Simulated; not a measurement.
# FeSb: the effect of fixed moment

Crystal: FeSb.

```xyz
4
Lattice="4.0600 0.0000 0.0000 -2.0300 3.5161 0.0000 0.0000 0.0000 5.1300" Properties=species:S:1:pos:R:3 pbc="T T T"
Sb    2.0300    1.1720    3.8475
Sb    0.0000    2.3440    1.2825
Fe    0.0000    0.0000    2.5650
Fe    0.0000    0.0000    0.0000
```

Alike in all runs:

| Item | Value |
| --- | --- |
| Program | unnamed code |
| Task | single point |
| Functional | PBE |
| Potentials or basis | built-in PAW |
| Cutoff | 420 eV (not typed: the program's choice for these potentials) |
| k mesh | 6 × 6 × 5 |
| Occupations | fermi-dirac, width 0.05 eV |

```tsv
fixed moment	spin	starting moments	energy over the lowest run (meV/atom)	pressure (GPa)
0	collinear spin, program default start	-	92.1	-7.6
1.5	collinear spin, ferromagnetic start	[0.0, 0.0, 0.75, 0.75] μB	28.9	-6.7
3	collinear spin, ferromagnetic start	[0.0, 0.0, 1.5, 1.5] μB	0.0	-3.8
4.5	collinear spin, ferromagnetic start	[0.0, 0.0, 2.25, 2.25] μB	40.8	1.8
6	collinear spin, ferromagnetic start	[0.0, 0.0, 3.0, 3.0] μB	198.2	8.8
7.5	collinear spin, ferromagnetic start	[0.0, 0.0, 3.75, 3.75] μB	522.4	16.8
9	collinear spin, ferromagnetic start	[0.0, 0.0, 4.5, 4.5] μB	?	?
12	collinear spin, ferromagnetic start	[0.0, 0.0, 6.0, 6.0] μB	3021.6	44.7
```

Q: What does the run with fixed moment 9 give?

A: Energy over the lowest run 1067.3 meV/atom; pressure 25.8 GPa.

Worked out: A parabola through the other rows of the energy over the lowest run, of slope 456 meV/atom per unit of fixed moment there, gives 1267.6 meV/atom, against the run's 1067.3. A parabola through the other rows of the pressure, of slope 6.13 GPa per unit of fixed moment there, gives 24.2 GPa, against the run's 25.8.

Caveats: the total moment is fixed, so each spin has its own Fermi level; the thresholds are loose for stress; the pressure on the cell as given is tens of GPa (some runs).

Run times: 8 timed runs behind this (PBE single point; inputs of 4 atoms) needed 3.8 to 8.5 s of wall time each (median 5.9 s), on 2 threads of Arm Neoverse V1. Launch command: `dft run input.yaml --threads 2 --pin off --max-ram 5632MiB --backend cpu --events-out ev --progress --plain --runs-dir out`. The hosts were shared, and the program was a development build.
